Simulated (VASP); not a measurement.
The system is LaTe.

```xyz
2
Lattice="0.0000 3.2180 3.2180 3.2180 0.0000 3.2180 3.2180 3.2180 0.0000" Properties=species:S:1:pos:R:3 pbc="T T T"
La    0.0000    0.0000    0.0000
Te    3.2180    3.2180    3.2180
```

| Item | Value |
| --- | --- |
| Program | VASP 6.6.1 |
| Task | relaxation of cell and atoms |
| Functional | revPBE |
| Dispersion | D3(BJ) |
| Potentials or basis | VASP PAW PBE potentials, release 64 (La, Te) |
| Cutoff | 600 eV |
| k mesh | 7 × 7 × 7 |
| Occupations | fermi-dirac, width 0.05 eV |
| Spin | no spin polarisation |

At the start: pressure -1.8 GPa; volume 33.32 Å³/atom.

How do energy, volume and symmetry change on relaxing?

Over 3 steps the energy falls by 5.8 meV/atom and the volume is 32.31 Å³/atom (-3.0 %); space group Fm-3m (No. 225, to 0.05 Å).

The path:
```tsv
step	energy change (eV)	largest force (eV/Å)	pressure (GPa)	volume (Å³)
1	0.0000	0.0000	-1.78	66.65
2	-0.0049	0.0000	1.50	63.15
3	-0.0116	0.0000	0.00	64.62
```

Final structure:
```
CELL_PARAMETERS angstrom
0.00000 3.18498 3.18498
3.18498 0.00000 3.18498
3.18498 3.18498 0.00000
ATOMIC_POSITIONS crystal
La 0.00000 0.00000 0.00000
Te 0.50000 0.50000 0.50000
```

Caveat: the PAW data sets were made with another functional, which shifts forces and pressure a little; pairwise dispersion overbinds metals, which lowers pressure and volume.

The revPBE+D3(BJ) cell relaxation behind this (2 atoms in its input) took 52 s of wall time on one MPI rank of AMD EPYC 9R45 (Zen 5). Command: `mpirun -np 1 vasp_std > vasp.out`. The host was shared, so the time is rough.
